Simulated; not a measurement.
## YRh$_{2}$: course of a relaxation

All numbers below come from DFT PBEsol, scalar-relativistic, plane waves, PAW. Settings: 420 eV cutoff, 8×8×8 k-mesh, Gaussian smearing of 0.10 eV, no spin polarisation.

What was changed: biaxial strain in the a-b plane, c and atoms relaxed: -4.0 %.

Command:

```bash
dft run input.yaml --threads 1 --pin off --max-ram 2560MiB --backend cpu --events-out ev --progress --plain --runs-dir out
```

Input:

```yaml
crystal:
  lattice:
    - [0.0, 3.5729403854, 3.5729403854]
    - [3.5729403854, 0.0, 3.5729403854]
    - [3.7317377358, 3.7317377358, -0.1587973505]
  atoms:
    - { symbol: "Y", position: [0.5014659908, 0.5014659908, 0.4956020277] }
    - { symbol: "Y", position: [0.7485340092, 0.7485340092, 0.7543979723] }
    - { symbol: Rh, position: [0.125, 0.125, 0.125] }
    - { symbol: Rh, position: [0.625, 0.125, 0.125] }
    - { symbol: Rh, position: [0.125, 0.125, 0.625] }
    - { symbol: Rh, position: [0.125, 0.625, 0.125] }
basis:
  ecutwfc: 420
kpoints:
  mp_grid: { grid: [8, 8, 8] }
hamiltonian:
  xc: pbesol
scf:
  occupations: { method: gaussian, width: 0.1 }
output:
  forces: true
  stress: true
  eigenvalues: true
relax:
  adjacent_minimum: "off"
  f_tol: 0.008
  max_steps: 40
  cell: { stress_tol: 0.015, fix: [a, b, gamma] }
```

F is the free energy. Steps run on the plane waves of an earlier cell, but the last one, and at times one on the way, on a freshly chosen basis, so a repeated geometry can differ a little in energy. The held parts of the cell keep their stress, so P needn't end at zero.

Steps:

```csv
step,F − F(1) (eV),largest force component (eV/Å),V (Å³/atom),P (GPa)
1,0.0000,0.077,16.218,12.16
2,-0.0016,0.128,16.429,9.89
3,-0.0077,0.020,16.376,10.33
4,-0.0080,0.004,16.346,10.69
5,-0.0080,0.000,16.357,10.56
6,-0.0083,0.000,16.357,10.56
```

Relaxed structure:

```
CELL_PARAMETERS angstrom
0.00000 3.57294 3.57294
3.57294 0.00000 3.57294
3.75359 3.75359 -0.18065
ATOMIC_POSITIONS crystal
Y 0.50288 0.50288 0.49135
Y 0.74712 0.74712 0.75865
Rh 0.12500 0.12500 0.12500
Rh 0.62500 0.12500 0.12500
Rh 0.12500 0.12500 0.62500
Rh 0.12500 0.62500 0.12500
```

The structure is trigonal, space group R-3m (No. 166). The conventional cell has a = 5.053 Å, b = 5.053 Å, c = 13.316 Å, α = 90.00°, β = 90.00°, γ = 120.00°. Y (site symmetry 3m) has 12 Rh at 2.98 to 3.17 Å and 4 Y at 3.15 to 3.25 Å as nearest neighbours. Rh (site symmetry 2/m) has 6 Rh at 2.53 to 2.66 Å as nearest neighbours. Rh (site symmetry -3m) has 6 Rh at 2.66 Å and 6 Y at 2.98 Å as nearest neighbours.

The run converged. The run took 97 s on 1 thread of Intel(R) Xeon(R) Platinum 8259CL CPU @ 2.50GHz (Skylake/Cascade Lake), on a shared host, peak memory 0.61 GiB.